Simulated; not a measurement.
A plane-wave DFT run (scalar-relativistic PAW potentials unless the input names others): input and command.

```yaml
crystal:
  lattice:
    - [-1.7707790566, 1.7707790566, 1.7707790566]
    - [1.7707790566, -1.7707790566, 1.7707790566]
    - [1.7707790566, 1.7707790566, -1.7707790566]
  atoms:
    - { symbol: Ti, position: [0.0, 0.0, 0.0] }
basis:
  ecutwfc: 420
kpoints:
  mp_grid: { grid: [16, 16, 16] }
hamiltonian:
  xc: pbe
scf:
  occupations: { method: fermi_dirac, width: 5.0 }
  max_iter: 60
output:
  forces: true
  eigenvalues: true
  stress: true
```

```bash
dft run input.yaml --threads 1 --pin off --max-ram 1331MiB --backend cpu --events-out ev --progress --plain --runs-dir out
```

Abridged log:
```
Basis set: ecut = 420 eV, 429 PW (Γ), exchange–correlation on 48×48×48 points (8 copies of the dense FFT grid, shifted against one another)
Bands: 48, of which v1, the nominal top of the filled ones, is band 6 counted from 1 (5 counted from 0)
Symmetry: 48 space group operations
k-points: 145 of 4096
SCF iter   1: F=—  HF=-2532.584825 eV  |F-HF|=—  |Δ(HF+E_count)|=         —  Δρ=8.81e-2  dr2=2.02e0  ethr=1.77e-3  ⟨swp⟩=4.9  Hψ=26069  notcnv=0
SCF iter   2: F=—  HF=-2531.931155 eV  |F-HF|=—  |Δ(HF+E_count)|=   6.54e-1  Δρ=3.09e-2  dr2=1.18e-1  ethr=1.77e-3  ⟨swp⟩=2.5  Hψ=12412  notcnv=0
SCF iter   3: F=—  HF=-2531.878343 eV  |F-HF|=—  |Δ(HF+E_count)|=   5.28e-2  Δρ=7.30e-3  dr2=7.66e-3  ethr=9.81e-4  ⟨swp⟩=1.0  Hψ=6960  notcnv=0
SCF iter   4: F=—  HF=-2531.875818 eV  |F-HF|=—  |Δ(HF+E_count)|=   2.53e-3  Δρ=3.72e-4  dr2=2.52e-5  ethr=6.39e-5  ⟨swp⟩=1.0  Hψ=6976  notcnv=0
SCF iter   5: F=—  HF=-2531.875816 eV  |F-HF|=—  |Δ(HF+E_count)|=   2.51e-6  Δρ=7.16e-5  dr2=5.94e-7  ethr=2.10e-7  ⟨swp⟩=1.2  Hψ=7036  notcnv=0
SCF iter   6: F=-2531.875815 eV  HF=-2531.875815 eV  |F-HF|=5.07e-10  |Δ(HF+E_count)|=   4.79e-8  Δρ=2.90e-6  dr2=6.10e-10  ethr=8.33e-10  ⟨swp⟩=6.4  Hψ=27387  notcnv=0
SCF 1 converged in 6 iterations: F = -2531.875815 eV  dr2 = 6.10e-10
SCF converged after 6 iterations
Free energy (F): -2531.875815 eV
Harris-Foulkes:  -2531.875815 eV  (|F-HF|=5.07e-10)
Internal energy: -2486.120802 eV  (E = F + TS)
E sigma→0 (E₀):  -2508.998309 eV
Entropy (-TS):   -45.755013 eV (-45755.013 meV/atom)
Fermi energy:    7.284119 eV
--- Forces (eV/Å), atoms counted from 1 ---
  atom   1  Ti     0.00000000     0.00000000     0.00000000
--- Stress (GPa, compression-positive) ---
       63.435732       0.000000       0.000000
        0.000000      63.435732       0.000000
        0.000000       0.000000      63.435732
  P = ⅓ Tr σ = 63.4357 GPa (634.357 kbar)
```

**Question.** What should be changed?

**Answer.** The fault is a smearing of electronvolts (scf.occupations: {"method": "gaussian", "width": 0.1} → {"method": "fermi_dirac", "width": 5.0}, the first being the value of the sound run). Setting it back cures it. The run converged all the same, with an energy at zero smearing 9.8 eV/atom below the reference's, pressure 63.44 GPa, largest force 0.000 eV/Å, no gap on the mesh, so convergence alone doesn't show that an input is right. A reference run from the same start on usual settings converged with pressure -17.07 GPa, largest force 0.000 eV/Å, no gap on the mesh.

Timing: of two timed runs behind this, the shorter took 3.5 s of wall time and the longer 10 s, on one thread (processor not recorded). Among them: PBE single point, 3.5 s. The program was a development build.
